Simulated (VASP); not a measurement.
# NaHF2 (R-3m) in VASP: notebook

Runs on NaHF2. Level: PBE. Tasks: single point, relaxation of cell and atoms.

Program: VASP 6.6.1. These are calculated values, not measurements. Logs are shortened: lines on timing, memory, paths and dates and some standing lists are left out, and cuts for length are marked.

### Step 1. The structure

Symmetry: R-3m, No. 166, trigonal system. The conventional cell has a = 3.514 Å, b = 3.514 Å, c = 13.896 Å, α = 90.00°, β = 90.00°, γ = 120.00°. Na (site symmetry -3m) is surrounded by 6 F at 2.34 Å. Around H (site symmetry -3m) lie 2 F at 1.15 Å. F (site symmetry 3m) is surrounded by 1 H at 1.15 Å.

The cell comes from a database or a generator and needn't be the stable form of this composition.

### Step 2. Single point, PBE

Contents of INCAR:

```
SYSTEM = NaHF2
PREC = Accurate
ENCUT = 520
EDIFF = 1E-7
ISMEAR = 0
SIGMA = 0.1
LREAL = .False.
LASPH = .True.
NELM = 100
ALGO = Normal
ISIF = 2
LWAVE = .False.
LCHARG = .False.
GGA = PE
NBANDS = 19
```

Contents of KPOINTS:

```
regular mesh
0
Gamma
  6 6 6
  0 0 0
```

Contents of POSCAR:

```
NaHF2
1.0
    1.7570982183      1.0144611293      4.6321605839
   -1.7570982183      1.0144611293      4.6321605839
    0.0000000000     -2.0289222587      4.6321605839
Na H F
1 1 2
Direct
    0.0000000000      0.0000000000      0.0000000000
    0.5000000000      0.5000000000      0.5000000000
    0.5825210716      0.5825210716      0.5825210716
    0.4174789284      0.4174789284      0.4174789284
```

Potentials or basis: VASP PAW PBE potentials, release 64 (Na_pv, H, F).

The run is started by

```console
$ cat potpaw_PBE.64/Na_pv/POTCAR potpaw_PBE.64/H/POTCAR potpaw_PBE.64/F/POTCAR > POTCAR
$ mpirun -np 1 vasp_std > vasp.out
```

OUTCAR:

```text
SYSTEM = NaHF2
   PREC = Accurate
   ENCUT = 520
   EDIFF = 1E-7
   ISMEAR = 0
   LREAL = .False.
   LASPH = .True.
   NELM = 100
   ISIF = 2
   GGA = PE

 ion  position               nearest neighbor table
   1  0.000  0.000  0.000-   3 2.34   4 2.34   3 2.34   3 2.34   4 2.34   4 2.34
   2  0.500  0.500  0.500-   3 1.15   4 1.15
   3  0.583  0.583  0.583-   2 1.15   1 2.34   1 2.34   1 2.34
   4  0.417  0.417  0.417-   2 1.15   1 2.34   1 2.34   1 2.34

  LATTYP: Found a trigonal (rhomboedric) cell.
 ALAT       =     5.0570186085
 COS(alpha) =     0.7585467981

  Lattice vectors:

 A1 = (   1.7570982183,   1.0144611293,   4.6321605839)
 A2 = (  -1.7570982183,   1.0144611293,   4.6321605839)
 A3 = (   0.0000000000,  -2.0289222587,   4.6321605839)

Analysis of symmetry for initial positions (statically):
=====================================================================
 Subroutine PRICEL returns:
 Original cell was already a primitive cell.

 Routine SETGRP: Setting up the symmetry group for a
 trigonal (rhombohedral) supercell.

 Subroutine GETGRP returns: Found 12 space group operations
 (whereof 12 operations were pure point group operations)
 out of a pool of 12 trial point group operations.

The static configuration has the point symmetry D_3d.

Analysis of symmetry for dynamics (positions and initial velocities):
=====================================================================
 Subroutine PRICEL returns:
 Original cell was already a primitive cell.

 Routine SETGRP: Setting up the symmetry group for a
 trigonal (rhombohedral) supercell.

 Subroutine GETGRP returns: Found 12 space group operations
 (whereof 12 operations were pure point group operations)
 out of a pool of 12 trial point group operations.

The dynamic configuration has the point symmetry D_3d.

 Subroutine INISYM returns: Found 12 space group operations
 (whereof 12 operations are pure point group operations),
 and found     1 'primitive' translations

----------------------------------------------------------------------------------------

                                     Primitive cell

  volume of cell :      49.5412

  direct lattice vectors                    reciprocal lattice vectors
     1.757098218  1.014461129  4.632160584     0.284560075  0.164290836  0.071960660
    -1.757098218  1.014461129  4.632160584    -0.284560075  0.164290836  0.071960660
     0.000000000 -2.028922259  4.632160584     0.000000000 -0.328581671  0.071960660

  length of vectors
     5.057018608  5.057018608  5.057018609     0.336369219  0.336369219  0.336369219

  position of ions in fractional coordinates (direct lattice)
     0.000000000  0.000000000  0.000000000
     0.500000000  0.500000000  0.500000000
     0.582521072  0.582521072  0.582521072
     0.417478928  0.417478928  0.417478928

  ion indices of the primitive-cell ions
   primitive index   ion index
                 1           1
                 2           2
                 3           3
                 4           4

----------------------------------------------------------------------------------------

 KPOINTS: regular mesh

Automatic generation of k-mesh.
 Grid dimensions read from file:
 generate k-points for:    6    6    6

 Generating k-lattice:

  Cartesian coordinates                     Fractional coordinates (reciprocal lattice)
     0.047426679  0.027381806  0.011993443     0.166666667  0.000000000  0.000000000
    -0.047426679  0.027381806  0.011993443     0.000000000  0.166666667  0.000000000
     0.000000000 -0.054763612  0.011993443    -0.000000000 -0.000000000  0.166666667

  Length of vectors
     0.056061536  0.056061536  0.056061536

  Shift w.r.t. Gamma in fractional coordinates (k-lattice)
     0.000000000  0.000000000  0.000000000

 Subroutine IBZKPT returns following result:
 ===========================================

 Found     32 irreducible k-points:

 Following reciprocal coordinates:
            Coordinates               Weight
  0.000000  0.000000  0.000000      1.000000
  0.166667  0.000000  0.000000      6.000000
  0.333333 -0.000000  0.000000      6.000000
  0.500000 -0.000000 -0.000000      3.000000
  0.166667  0.166667 -0.000000      6.000000
  0.333333  0.166667  0.000000     12.000000
[... 16 lines left out ...]
  0.500000  0.500000  0.166667      6.000000
 -0.333333  0.500000  0.166667     12.000000
 [... further k-points ...]
   k-points           NKPTS =     32   k-points in BZ     NKDIM =     32   number of bands    NBANDS=     19
   number of dos      NEDOS =    301   number of ions     NIONS =      4
   total plane-waves  NPLWV =  64000
   dimension x,y,z NGX =    40 NGY =   40 NGZ =   40
   dimension x,y,z NGXF=    80 NGYF=   80 NGZF=   80
   ions per type =               1   1   2
   NGX,Y,Z   is equivalent  to a cutoff of  13.15, 13.15, 13.15 a.u.
   NGXF,Y,Z  is equivalent  to a cutoff of  26.30, 26.30, 26.30 a.u.
 SYSTEM =  NaHF2
   PREC   = accura    normal or accurate (medium, high low for compatibility)
   ISTART =      0    job   : 0-new  1-cont  2-samecut
   ICHARG =      2    charge: 1-file 2-atom 10-const
   ISPIN  =      1    spin polarized calculation?
   LNONCOLLINEAR =      F non collinear calculations
   LSORBIT =      F    spin-orbit coupling
   LASPH  =      T    aspherical Exc in radial PAW
   ENCUT  =  520.0 eV  38.22 Ry    6.18 a.u.   9.40  9.40  9.40*2*pi/ulx,y,z
   NELM   =    100;   NELMIN=  2; NELMDL= -5     # of ELM steps
   EDIFF  = 0.1E-06   stopping-criterion for ELM
   LREAL  =      F    real-space projection
   EDIFFG = 0.1E-05   stopping-criterion for IOM
   NSW    =      0    number of steps for IOM
   IBRION =     -1    ionic relax: 0-MD 1-quasi-New 2-CG
   NFREE  =      0    steps in history (QN), initial steepest desc. (CG)
   ISIF   =      2    stress and relaxation
   ISYM   =      2    0-nonsym 1-usesym 2-fastsym
   POTIM  = 0.5000    time-step for ionic-motion
   TEBEG  =    0.0;   TEEND  =   0.0 temperature during run
   PSTRESS=    0.0 pullay stress
   NELECT =      22.0000    total number of electrons
   NUPDOWN=      -1.0000    fix difference up-down
   EMIN   =  10.00;   EMAX   =-10.00  energy-range for DOS
   EFERMI =   0.00;   METHOD = LEGACY
   ISMEAR =     0;   SIGMA  =   0.10  broadening in eV -4-tet -1-fermi 0-gaus
   EFERMI_NEDOS =   21; number of points for ismear=-14 and -15
   IALGO  =     38    algorithm
   IMIX   =      4    mixing-type and parameters
     AMIX     =   0.40;   BMIX     =  1.00
     AMIX_MAG =   1.60;   BMIX_MAG =  1.00
  volume/ion in A,a.u.               =      12.39        83.58
  Fermi-wavevector in a.u.,A,eV,Ry     =   1.248994  2.360256 21.224892  1.559986
  Thomas-Fermi vector in A             =   2.383055
   LORBIT       =      0    0 simple, 1 ext, 2 COOP (PROOUT), +10 PAW based schemes
   GGA     = PE    functional components
   LHFCALC =     F    Hartree Fock is set to
   AEXX    =    0.0000 exact exchange contribution
   IVDW    =     0    specifies the selected vdW correction
   LEPSILON=     F    determine dielectric tensor
   LRPA    =     F    only Hartree local field effects (RPA)
 non-spin polarized calculation
 Gauss-broadening in eV      SIGMA  =   0.10
  energy-cutoff  :      520.00
  volume of cell :       49.54
 maximum number of plane-waves:      1355
 NGX is ok and might be reduce to    40
   NGX = 19   NGY = 19   NGZ = 19

 number of electron      21.9999999 magnetization

 Free energy of the ion-electron system (eV)
  ---------------------------------------------------
  ext. energy  EPLUGINS =         0.00000000
  ---------------------------------------------------
  free energy    TOTEN  =       -17.34958804 eV

  energy without entropy =      -17.34958804  energy(sigma->0) =      -17.34958804

 E-fermi :  -3.5276     XC(G=0):  -7.9285

 val. band max:       -4.0304792198   @ k =   0.5000   0.5000   0.5000
 cond. band min:       2.7902750761   @ k =   0.0000   0.0000   0.0000
 fundamental gap:      6.8207542959
 Fermi energy:        -3.5275542014

 k-point     1 :       0.0000    0.0000    0.0000
  band No.  band energies     occupation
      1     -24.4539      2.00000
      2     -23.4317      2.00000
      3     -22.5689      2.00000
      4     -22.5689      2.00000
      5     -22.3656      2.00000
      6      -8.8719      2.00000
[... 11 lines left out ...]
     18      16.7362      0.00000
     19      16.7362      0.00000

 k-point     2 :       0.1667    0.0000    0.0000
  band No.  band energies     occupation
      1     -24.4585      2.00000
      2     -23.3859      2.00000
      3     -22.5727      2.00000
      4     -22.5521      2.00000
      5     -22.4124      2.00000
      6      -8.7933      2.00000
[... 11 lines left out ...]
     18      15.0683      0.00000
     19      16.2367      0.00000

 k-point     3 :       0.3333   -0.0000    0.0000
  band No.  band energies     occupation
      1     -24.4668      2.00000
      2     -23.2780      2.00000
      3     -22.5803      2.00000
      4     -22.5497      2.00000
      5     -22.4922      2.00000
      6      -8.6294      2.00000
[... 11 lines left out ...]
     18      15.0459      0.00000
     19      15.6633      0.00000

 k-point     4 :       0.5000   -0.0000   -0.0000
  band No.  band energies     occupation
      1     -24.4705      2.00000
      2     -23.2090      2.00000
      3     -22.6101      2.00000
      4     -22.5841      2.00000
      5     -22.4854      2.00000
      6      -8.5435      2.00000
[... 407 lines left out ...]
     18      14.7351      0.00000
     19      15.7201      0.00000

 k-point    23 :       0.5000    0.5000    0.1667
  band No.  band energies     occupation
      1     -24.3545      2.00000
      2     -23.4977      2.00000
      3     -22.5844      2.00000
      4     -22.5805      2.00000
      5     -22.3608      2.00000
      6      -8.4061      2.00000
[... 11 lines left out ...]
     18      15.7866      0.00000
     19      16.1911      0.00000

 k-point    24 :      -0.3333    0.5000    0.1667
  band No.  band energies     occupation
      1     -24.3532      2.00000
      2     -23.4842      2.00000
      3     -22.6064      2.00000
      4     -22.5638      2.00000
      5     -22.3563      2.00000
      6      -8.4162      2.00000
[... 11 lines left out ...]
     18      15.3430      0.00000
     19      16.2499      0.00000

 [... further k-points ...]

------------------------ aborting loop because EDIFF is reached ----------------------------------------

  FORCE on cell =-STRESS in cart. coord.  units (eV):
  Direction    XX          YY          ZZ          XY          YZ          ZX
  --------------------------------------------------------------------------------------
  -------------------------------------------------------------------------------------
  Total        0.0005711      0.0005711      0.1129237      0.0000000     -0.0000000      0.0000000
  in kB        0.0184711      0.0184711      3.6519870      0.0000000     -0.0000000      0.0000000
  external PRESSURE =       1.2296430 kB  Pullay stress =       0.0000000 kB

 VOLUME and BASIS-vectors are now :
 -----------------------------------------------------------------------------
  energy-cutoff  :      520.00
  volume of cell :       49.54
      direct lattice vectors                 reciprocal lattice vectors
     1.757098218  1.014461129  4.632160584     0.284560075  0.164290836  0.071960660
    -1.757098218  1.014461129  4.632160584    -0.284560075  0.164290836  0.071960660
     0.000000000 -2.028922259  4.632160584     0.000000000 -0.328581671  0.071960660

 POSITION                                       TOTAL-FORCE (eV/Angst)
 -----------------------------------------------------------------------------------
      0.00000      0.00000      0.00000         0.000000     -0.000000     -0.000000
      0.00000     -0.00000      6.94824        -0.000000     -0.000000      0.000000
      0.00000     -0.00000      8.09499         0.000000     -0.000000      0.059063
      0.00000     -0.00000      5.80149         0.000000      0.000000     -0.059063
 -----------------------------------------------------------------------------------
    total drift:                                0.000000      0.000000      0.000000

  FREE ENERGIE OF THE ION-ELECTRON SYSTEM (eV)
  ---------------------------------------------------
  free  energy   TOTEN  =       -17.3495880371 eV

  energy  without entropy=      -17.3495880371  energy(sigma->0) =      -17.34958804
```

It took 21 s on 1 thread of Intel Xeon 6975P-C (Granite Rapids), shared host; peak memory 0.23 GiB.

What came out:

```
Free energy            : -17.3496 eV
Pressure               : 0.1 GPa
Largest force          : 0.059 eV/Å
Band gap on the k mesh : 6.82 eV, indirect (least direct gap 7.00 eV)
```

Forces on the atoms (eV/Å):
```
Na   0.000  0.000  0.000
H    0.000  0.000  0.000
F    0.000  0.000  0.059
F    0.000  0.000 -0.059
```

Stress tensor (GPa, compression positive):
```
0.00 0.00 0.00
0.00 0.00 0.00
0.00 0.00 0.37
```

(Continued in part 2 of 2.)
